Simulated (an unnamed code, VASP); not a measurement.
## Cross-check of Sn8HO16 between VASP and the unnamed code

Aim: how closely do two programs agree when they are given the same cell, functional and k mesh? The structure shown is the start of the unnamed-code relaxation below; VASP solves that cell, so the two are compared at the walk's first step.

Program: the unnamed code. Level of theory: plane waves, with VASP 6.6.1 beside it; PBE. Results are calculated unless marked as measured.

## (1) Set-up

The cell holds 25 atoms: 8 Sn, 16 O and 1 H. Its edges and angles: a = 6.373 Å, b = 7.420 Å, c = 7.420 Å, α = 79.4°, β = 64.6°, γ = 64.6°. It derives from SnO2 (Cassiterite). Nearest the centre at fractional (0.050, 0.145, 0.775): H25 at 0.00 Å, Sn6 at 1.79 Å, O12 at 1.82 Å, O22 at 1.86 Å, O15 at 1.87 Å, O11 at 1.93 Å, Sn4 at 2.58 Å, Sn3 at 2.66 Å. The cell carries charge +1.

## (2) the unnamed code: relaxation, PBE

The unnamed code runs on its default PAW (the set named soft_2) files.

The two programs are compared at the cell with which this relaxation starts, whose forces are those of its first step.

input.yaml reads:

```yaml
crystal:
  lattice:
    - [0.0, 0.0, -6.373]
    - [4.738, 4.738, -3.1865]
    - [4.738, -4.738, -3.1865]
  atoms:
    - { symbol: Sn, position: [0.0, 0.5, 0.0] }
    - { symbol: Sn, position: [0.5, 0.5, 0.0] }
    - { symbol: Sn, position: [0.0, 0.0, 0.5] }
    - { symbol: Sn, position: [0.5, 0.0, 0.5] }
    - { symbol: Sn, position: [0.5, 0.0, 0.0] }
    - { symbol: Sn, position: [0.0, 0.0, 0.0] }
    - { symbol: Sn, position: [0.5, 0.5, 0.5] }
    - { symbol: Sn, position: [0.0, 0.5, 0.5] }
    - { symbol: O, position: [0.84645, 0.5, 0.3071] }
    - { symbol: O, position: [0.34645, 0.5, 0.3071] }
    - { symbol: O, position: [0.84645, 0.0, 0.8071] }
    - { symbol: O, position: [0.34645, 0.0, 0.8071] }
    - { symbol: O, position: [0.15355, 0.6929, 0.0] }
    - { symbol: O, position: [0.65355, 0.6929, 0.0] }
    - { symbol: O, position: [0.15355, 0.1929, 0.5] }
    - { symbol: O, position: [0.65355, 0.1929, 0.5] }
    - { symbol: O, position: [0.15355, 0.5, 0.6929] }
    - { symbol: O, position: [0.65355, 0.5, 0.6929] }
    - { symbol: O, position: [0.15355, 0.0, 0.1929] }
    - { symbol: O, position: [0.65355, 0.0, 0.1929] }
    - { symbol: O, position: [0.34645, 0.3071, 0.0] }
    - { symbol: O, position: [0.84645, 0.3071, 0.0] }
    - { symbol: O, position: [0.34645, 0.8071, 0.5] }
    - { symbol: O, position: [0.84645, 0.8071, 0.5] }
    - { symbol: H, position: [0.05049, 0.1448, 0.77484] }
total_charge: 1
kpoints:
  mp_grid: { grid: [2, 2, 2] }
scf:
  lower_state_search: "off"
  occupations: { method: fermi_dirac, width: 0.02 }
hamiltonian:
  xc: pbe
output:
  efg: { contact_densities: true, quadrupole_moments_barn: { O: -0.02558 } }
  forces: true
  write_density: true
  write_potential: true
  elf: true
  volumetric_format: npy
relax:
  f_tol: 0.03
  max_steps: 35
```

Command:

```sh
dft run input.yaml --threads 2 --pin off --max-ram 5120MiB --backend cpu --events-out ev --progress --plain --runs-dir out
```

Numbers of over 12 decimals in the logs are rounded to 6 here.

What it wrote:

```text
Sn: output.efg is read without spin–orbit coupling, which moves field gradients at and beside such atoms by some per cent and up to a factor of two; PAW files take it under magnetization.noncollinear and magnetization.spin_orbit
Engine: dft, aarch64-unknown-linux-gnu
Pseudopotentials: kind: paw
Pseudopotential: Sn, paw, valence charge 14, recommended cutoff 420 eV (normal), Sn.paw
Pseudopotential: O, paw, valence charge 6, recommended cutoff 420 eV (normal), O.paw
Pseudopotential: H, paw, valence charge 1, recommended cutoff 420 eV (normal), H.paw
Functional definition: PBE
  parameter kappa = 0.804
  parameter beta = 0.066725
  exchange = pbe_x(kappa = kappa, mu = beta*pi^2/3)
  correlation = pbe_c(beta = beta)
Crystal: 25 atoms, lattice volume = 286.130 Å³
Basis set: ecut = 420 eV, 5619 PW (Γ), exchange–correlation on 90×100×100 points (8 copies of the dense FFT grid, shifted against one another)
Bands: 129, of which v1, the nominal top of the filled ones, is band 104 counted from 1 (103 counted from 0)
Symmetry: 1 space group operations
Space group: P1 (ITA 1), of the structure as read, at distance tolerance 6.6e-5 Å
k-points: 8
Non-local potential: Sn, projectors of the file, l = 0: 2, l = 1: 2, l = 2: 2, l = 3: 2
Non-local potential: O, projectors of the file, l = 0: 2, l = 1: 2, l = 2: 1
Non-local potential: H, projectors of the file, l = 0: 2, l = 1: 1
PAW form: soft (Blöchl's): semilocal exchange-correlation on the pseudo side does not see the compensation charge
PAW one-centre angular grid: Sn, 590 points (default); XC on 64 Gauss nodes
PAW one-centre angular grid: O, 110 points (default); XC on 64 Gauss nodes
PAW one-centre angular grid: H, 110 points (default); XC on 64 Gauss nodes
Initial density: superposition of atomic densities (neutral atoms scaled as one to the charged cell's electrons: chi_scale 0, normalization atom), corrected by the library's trained network
Initial wavefunctions: pseudopotential atomic-orbital guess
Functional: x = pbe(κ = 0.804, μ = 0.219515), c = pbe(β = 0.066725)
SCF iter   1: F=—  HF=-57295.431432 eV  |F-HF|=—  |Δ(HF+E_count)|=         —  Δρ=1.56e-2  dr2=8.93e-1  ethr=1.77e-3  ⟨swp⟩=5.4  Hψ=3893  notcnv=0  defer=79
preconditioner: auto → Resta (q_TF=auto, 2.587 Å⁻¹)  ε∞=3.6  [insulator: Δε(μ)=1.007 eV  Ē_g=19.790 eV  σ=0.020 eV  W_gap=1.00  n_scr=86 (ndim 8)  ℏωp=31.7 eV  f_vac=0.023  D(μ)=0.00/eV (n_scr^D=0)  ε∞_Penn≈3.6]
SCF iter   2: F=—  HF=-57295.158121 eV  |F-HF|=—  |Δ(HF+E_count)|=   2.73e-1  Δρ=6.81e-3  dr2=1.50e-1  ethr=4.29e-4  ⟨swp⟩=3.9  Hψ=2121  notcnv=0  defer=131
SCF iter   3: F=—  HF=-57295.101759 eV  |F-HF|=—  |Δ(HF+E_count)|=   5.64e-2  Δρ=2.82e-3  dr2=2.74e-2  ethr=7.19e-5  ⟨swp⟩=3.4  Hψ=2024  notcnv=0  defer=131
SCF iter   4: F=—  HF=-57295.093573 eV  |F-HF|=—  |Δ(HF+E_count)|=   8.19e-3  Δρ=1.15e-3  dr2=3.22e-3  ethr=1.32e-5  ⟨swp⟩=2.0  Hψ=1459  notcnv=0  defer=131
SCF iter   5: F=—  HF=-57295.093356 eV  |F-HF|=—  |Δ(HF+E_count)|=   2.17e-4  Δρ=5.44e-4  dr2=7.73e-4  ethr=1.55e-6  ⟨swp⟩=2.0  Hψ=1668  notcnv=0  defer=131
SCF iter   6: F=—  HF=-57295.093273 eV  |F-HF|=—  |Δ(HF+E_count)|=   8.26e-5  Δρ=2.16e-4  dr2=1.17e-4  ethr=3.71e-7  ⟨swp⟩=2.1  Hψ=1412  notcnv=0  defer=131
SCF iter   7: F=-57295.093286 eV  HF=-57295.093284 eV  |F-HF|=1.13e-6  |Δ(HF+E_count)|=   1.13e-5  Δρ=7.83e-5  dr2=1.63e-5  ethr=1.08e-8  ⟨swp⟩=10.5  Hψ=8212  notcnv=0
SCF 1 converged in 7 iterations: F = -57295.093286 eV  dr2 = 1.63e-5
  greatest PAW one-centre occupation: 0.996 electrons in one spin orbital (limit 2), on the Sn atom at site 5 (counted from 0), in its partial waves of l = 2
relax step   1: F+E_penalty+E_count = -57295.09328550 eV  Δ(F+E_penalty+E_count) = +0.000e0 eV  max|allowed force component| = 4.885e0 eV/Å  Δτ_max = 0.0000 Å  (7 SCF iters, dr2 threshold 2.25e-5 eV, accepted)
Initial density: handed on by an earlier stage of this run
Initial wavefunctions: those handed on with the density
iter 1 solved again at ethr=1.48e-4 eV; its pass at ethr=3.10e-3 eV (dr2=3.09e-1 eV) is discarded
SCF iter   1: F=—  HF=-57296.480077 eV  |F-HF|=—  |Δ(HF+E_count)|=         —  Δρ=1.32e-2  dr2=3.10e-1  ethr=1.48e-4  ⟨swp⟩=1.8  Hψ=3780  notcnv=0  defer=134
preconditioner: auto → Resta (q_TF=auto, 2.587 Å⁻¹)  ε∞=3.6  [insulator: Δε(μ)=1.149 eV  Ē_g=19.641 eV  σ=0.020 eV  W_gap=1.00  n_scr=86 (ndim 8)  ℏωp=31.7 eV  f_vac=0.028  D(μ)=0.00/eV (n_scr^D=0)  ε∞_Penn≈3.6]
SCF iter   2: F=—  HF=-57296.386401 eV  |F-HF|=—  |Δ(HF+E_count)|=   9.37e-2  Δρ=6.04e-3  dr2=5.11e-2  ethr=1.48e-4  ⟨swp⟩=2.0  Hψ=1793  notcnv=0  defer=134
SCF iter   3: F=—  HF=-57296.374885 eV  |F-HF|=—  |Δ(HF+E_count)|=   1.15e-2  Δρ=2.46e-3  dr2=1.63e-2  ethr=2.46e-5  ⟨swp⟩=2.1  Hψ=1869  notcnv=0  defer=135
SCF iter   4: F=—  HF=-57296.372115 eV  |F-HF|=—  |Δ(HF+E_count)|=   2.77e-3  Δρ=7.56e-4  dr2=1.66e-3  ethr=7.83e-6  ⟨swp⟩=2.0  Hψ=1697  notcnv=0  defer=135
[...]
atom  17  O  V_zz =   -10.481533   η = 0.1685   by run symmetry: allowed   C_q = +6.4831 MHz
            electrostatic potential = -627.453615 V   contact ρ = 2157.072208 e/Å³
  atom  18  O  V_zz =   -10.482138   η = 0.1685   by run symmetry: allowed   C_q = +6.4834 MHz
            electrostatic potential = -627.453554 V   contact ρ = 2157.072125 e/Å³
  atom  19  O  V_zz =   -10.806079   η = 0.2136   by run symmetry: allowed   C_q = +6.6838 MHz
            electrostatic potential = -627.290410 V   contact ρ = 2157.110277 e/Å³
  atom  20  O  V_zz =   -10.805431   η = 0.2135   by run symmetry: allowed   C_q = +6.6834 MHz
            electrostatic potential = -627.290488 V   contact ρ = 2157.110321 e/Å³
  atom  21  O  V_zz =   -10.677379   η = 0.1044   by run symmetry: allowed   C_q = +6.6042 MHz
            electrostatic potential = -627.499936 V   contact ρ = 2157.063288 e/Å³
  atom  22  O  V_zz =    -6.239750   η = 0.4084   by run symmetry: allowed   C_q = +3.8594 MHz
            electrostatic potential = -627.088538 V   contact ρ = 2157.511144 e/Å³
  atom  23  O  V_zz =   -11.372964   η = 0.0975   by run symmetry: allowed   C_q = +7.0344 MHz
            electrostatic potential = -627.260003 V   contact ρ = 2157.088395 e/Å³
  atom  24  O  V_zz =    -9.779797   η = 0.1516   by run symmetry: allowed   C_q = +6.0490 MHz
            electrostatic potential = -627.123346 V   contact ρ = 2156.690648 e/Å³
  atom  25  H  V_zz =    +2.002610   η = 0.1336   by run symmetry: allowed
            electrostatic potential = -43.788821 V   contact ρ = 2.576464 e/Å³
--- Band table (eV; the first three rows and the last of 8) ---
  k-point 0: bands = [... 100 lower, 9.0125, 9.0305, 9.0848, 9.3743, 10.8201, 14.2549, 14.4668, 15.6090, ... 21 higher]
  k-point 1: bands = [... 100 lower, 8.8598, 8.9507, 8.9932, 9.1496, 12.8522, 12.9191, 14.6924, 14.8304, ... 21 higher]
  k-point 2: bands = [... 100 lower, 8.8513, 8.9375, 9.0216, 9.1993, 12.7359, 12.8530, 14.8577, 15.0000, ... 21 higher]
  k-point 7: bands = [... 100 lower, 8.9905, 9.0098, 9.0776, 9.1719, 13.7166, 13.7612, 14.6242, 14.7546, ... 21 higher]
--- Relaxed structure (9 steps of the walk, 9 accepted, 0 SCFs on fresh bases) ---
  F+E_penalty+E_count = -57298.45413713 eV   max|allowed force component| = 7.374e-3 eV/Å
  atoms:
    - { symbol: Sn, position: [0.00549186, 0.495223, -0.00592574] }
    - { symbol: Sn, position: [0.506029, 0.495227, -0.00592719] }
    - { symbol: Sn, position: [-0.00362209, -0.00789636, 0.509877] }
    - { symbol: Sn, position: [0.502462, -0.00789676, 0.509878] }
    - { symbol: Sn, position: [0.500205, -0.0040241, 0.00444036] }
    - { symbol: Sn, position: [-0.00410131, -0.010749, 0.019773] }
    - { symbol: Sn, position: [0.502986, 0.495398, 0.499452] }
    - { symbol: Sn, position: [0.00294068, 0.510178, 0.484763] }
    - { symbol: O, position: [0.864021, 0.466964, 0.301456] }
    - { symbol: O, position: [0.368373, 0.466981, 0.301457] }
    - { symbol: O, position: [0.859847, -0.027078, 0.814540] }
    - { symbol: O, position: [0.353531, -0.027098, 0.814537] }
    - { symbol: O, position: [0.142549, 0.687177, 0.028541] }
    - { symbol: O, position: [0.645127, 0.687540, 0.023035] }
    - { symbol: O, position: [0.117595, 0.201615, 0.564040] }
    - { symbol: O, position: [0.641507, 0.188941, 0.528858] }
    - { symbol: O, position: [0.142007, 0.522384, 0.687812] }
    - { symbol: O, position: [0.648633, 0.522373, 0.687805] }
    - { symbol: O, position: [0.139888, 0.025610, 0.205558] }
    - { symbol: O, position: [0.629759, 0.025619, 0.205562] }
    - { symbol: O, position: [0.362227, 0.301981, -0.025623] }
    - { symbol: O, position: [0.877551, 0.293741, -0.048021] }
    - { symbol: O, position: [0.355722, 0.807271, 0.482114] }
    - { symbol: O, position: [0.861595, 0.806474, 0.471159] }
    - { symbol: H, position: [0.028167, 0.228844, 0.715681] }
```

It took 91 s on 2 threads of Arm Neoverse V2, shared host; peak memory 0.84 GiB.

[end of part 1 of 3]

[Lines on the potential files, build, host, timing and source positions are cut from VASP's logs without a mark.]

[Logs are printed without paths, hosts, clocks, repeated set-up lines and the standing remarks that a program may print on its own settings, such as how far it seeks lower states.]

[Hosts, paths, dates, database ids (printed as entryN), source tags and the programs' standing remarks are cut or masked in the printed files.]

[VASP runs that did not converge can be left out without a line of their own.]
